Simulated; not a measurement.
# HfSeS: single point with PBE

Crystal: HfSeS.

```
CELL_PARAMETERS angstrom
3.70204 0.00000 0.00000
-1.85102 3.20606 0.00000
0.00000 0.00000 6.28316
ATOMIC_POSITIONS crystal
Hf 0.00056 0.00069 0.98486
Se 0.34013 0.67782 0.24726
S 0.68580 0.34842 0.76137
```

The cell comes from a database or a generator and needn't be the stable form of this composition.

The cell isn't the ideal one: atoms moved at random, drawn with an rms of 0.05 Å.

| Quantity | Value |
| --- | --- |
| Program | unnamed code |
| Task | single point |
| Functional | PBE |
| Potentials or basis | built-in PAW |
| Cutoff | 420 eV (not typed: the program's choice for these potentials) |
| k mesh | 8 × 8 × 5 |
| Occupations | fermi-dirac, width 0.05 eV |
| Spin | no spin polarisation |

| Item | Value |
| --- | --- |
| Pressure | -0.1 GPa |
| Largest force | 0.252 eV/Å |
| Band gap on the k mesh | 0.65 eV, indirect (least direct gap 1.57 eV) |

Forces on the atoms (eV/Å):
```
Hf   0.073  0.125  0.116
Se   0.091  0.007 -0.235
S   -0.163 -0.132  0.119
```

Stress tensor (GPa, compression positive):
```
-0.21 -0.27  0.80
-0.27  0.18  0.42
 0.80  0.42 -0.28
```

Levels at points of the mesh, in eV from the valence-band top:
| k point | band 20 | band 21 | band 22 | band 23 | band 24 | band 25 | band 26 | band 27 | band 28 | band 29 |
| --- | --- | --- | --- | --- | --- | --- | --- | --- | --- | --- |
| (0.00, 0.00, 0.00) | -2.90 | -2.84 | -0.39 | -0.03 | 0.00 | 1.57 | 1.64 | 2.03 | 4.43 | 4.85 |
| (0.00, -0.50, 0.00) | -3.19 | -2.75 | -2.66 | -2.09 | -1.26 | 0.77 | 3.45 | 3.53 | 5.25 | 5.66 |
| (-0.50, 0.00, 0.00) | -3.23 | -2.82 | -2.78 | -2.03 | -1.21 | 0.83 | 3.48 | 3.58 | 5.33 | 5.70 |
| (-0.50, -0.50, 0.00) | -3.19 | -2.76 | -2.67 | -2.09 | -1.24 | 0.79 | 3.45 | 3.54 | 5.30 | 5.57 |

Wall time 7.3 s on 2 threads of Intel(R) Xeon(R) 6975P-C (Granite Rapids), with other jobs on the host, peak memory 0.59 GiB.

Caveat: odd divisions of the mesh miss points on the zone boundary, where band edges often lie, so the gap on the mesh can be too wide; spin-orbit coupling is left out, which moves the levels of the heavy elements. A k mesh can miss the band edges.
